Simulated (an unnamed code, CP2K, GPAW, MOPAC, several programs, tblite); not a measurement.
**What each method gives for MgSe (F-43m)**

MgSe (F-43m) from a database structure, relaxed with r2SCAN in the unnamed code, was computed with several methods. It is cubic, F-43m (No. 216); conventional cell a = 5.947 Å, 26.29 Å³ an atom. Mg has 4 Se at 2.58 Å; Se has 4 Mg at 2.58 Å. (Simulation; spin polarisation is off.)

Space group F-43m (No. 216). a = 5.947 Å, b = 5.947 Å, c = 5.947 Å, α = 90.00°, β = 90.00°, γ = 90.00°
```csv
atom,site,symmetry,x,y,z
Mg,4a,-43m,0.0000,0.0000,0.0000
Se,4d,-43m,0.2500,0.2500,0.7500
```

Gaps and times are for a single point on this cell; volume and bulk modulus come from each method's own relaxation or energy curve at fixed shape. Times are rough, from shared hosts (Arm Neoverse V1), and each method has its own mesh and cell size. A dagger marks a closed or tiny gap in a crystal that DFT finds insulating: a failure of the method or a wrong SCF state. PM7 (MOPAC): levels, charges or heat of formation failed a check of plausibility, so no values are given. PM6 (MOPAC), PM7 (MOPAC), GFN1-xTB (tblite), GFN2-xTB (tblite) treat a cluster of cells at its zone centre, which samples few k points: where these miss a band edge, the gap comes out too large for that reason alone. Gaps from k meshes are read at a limited set of points (mesh, symmetry points, PBE's band edges), so each method's own least gap may be somewhat smaller. xTB and the PM methods were fitted mostly to molecules, and can miss a solid's gap by electronvolts. Minimal bases can be far off for gaps. GLLB-SC's gap includes the derivative discontinuity. d marks a direct gap, i an indirect one (no mark: not told apart), a dash a value that wasn't computed or didn't pass its checks.

```json
{"method": "light PBE (260 eV and a coarse mesh)", "kind": "light plane-wave", "gap (eV)": "2.63 d", "own volume (Å³/atom)": "–", "bulk modulus (GPa)": "–", "atoms computed": "2", "processor time": "0.91 s"}
{"method": "PM6 (MOPAC)", "kind": "semi-empirical", "gap (eV)": "0.00†", "own volume (Å³/atom)": "–", "bulk modulus (GPa)": "–", "atoms computed": "64", "processor time": "–"}
{"method": "PM7 (MOPAC)", "kind": "semi-empirical", "gap (eV)": "–", "own volume (Å³/atom)": "–", "bulk modulus (GPa)": "–", "atoms computed": "64", "processor time": "–"}
{"method": "GFN1-xTB (tblite)", "kind": "tight binding", "gap (eV)": "0.00†", "own volume (Å³/atom)": "25.17", "bulk modulus (GPa)": "43", "atoms computed": "64", "processor time": "–"}
{"method": "PBE", "kind": "semilocal", "gap (eV)": "2.65 d", "own volume (Å³/atom)": "26.94", "bulk modulus (GPa)": "45", "atoms computed": "2", "processor time": "3.2 s"}
{"method": "PBE/single zeta (GPAW)", "kind": "small basis", "gap (eV)": "2.44 d", "own volume (Å³/atom)": "–", "bulk modulus (GPa)": "–", "atoms computed": "2", "processor time": "–"}
{"method": "GFN2-xTB (tblite)", "kind": "tight binding", "gap (eV)": "2.51", "own volume (Å³/atom)": "26.42", "bulk modulus (GPa)": "33", "atoms computed": "64", "processor time": "–"}
{"method": "GLLB-SC (GPAW)", "kind": "model potential", "gap (eV)": "5.00", "own volume (Å³/atom)": "–", "bulk modulus (GPa)": "–", "atoms computed": "2", "processor time": "–"}
{"method": "r2SCAN", "kind": "semilocal", "gap (eV)": "3.33 d", "own volume (Å³/atom)": "26.29", "bulk modulus (GPa)": "50", "atoms computed": "2", "processor time": "8.2 s"}
{"method": "PBE/SZV (CP2K)", "kind": "small basis", "gap (eV)": "1.66 d", "own volume (Å³/atom)": "27.74", "bulk modulus (GPa)": "37", "atoms computed": "2", "processor time": "–"}
{"method": "PBE/DZVP (CP2K)", "kind": "small basis", "gap (eV)": "2.50 d", "own volume (Å³/atom)": "27.68", "bulk modulus (GPa)": "43", "atoms computed": "2", "processor time": "–"}
```

Against r2SCAN (3.33 eV) and with closed or daggered gaps left aside, the nearest gap at the points sampled is that of PBE (-0.68 eV) and the farthest that of PBE/SZV (CP2K) (-1.67 eV). r2SCAN is only a yardstick of convenience: semilocal gaps usually lie below measured ones, which GLLB-SC and hybrids aim to mend.

Volumes against r2SCAN's: GFN1-xTB (tblite) -4.3 %, PBE +2.4 %, GFN2-xTB (tblite) +0.5 %, PBE/SZV (CP2K) +5.5 %, PBE/DZVP (CP2K) +5.3 %.

The runs are scalar-relativistic, without spin-orbit coupling.
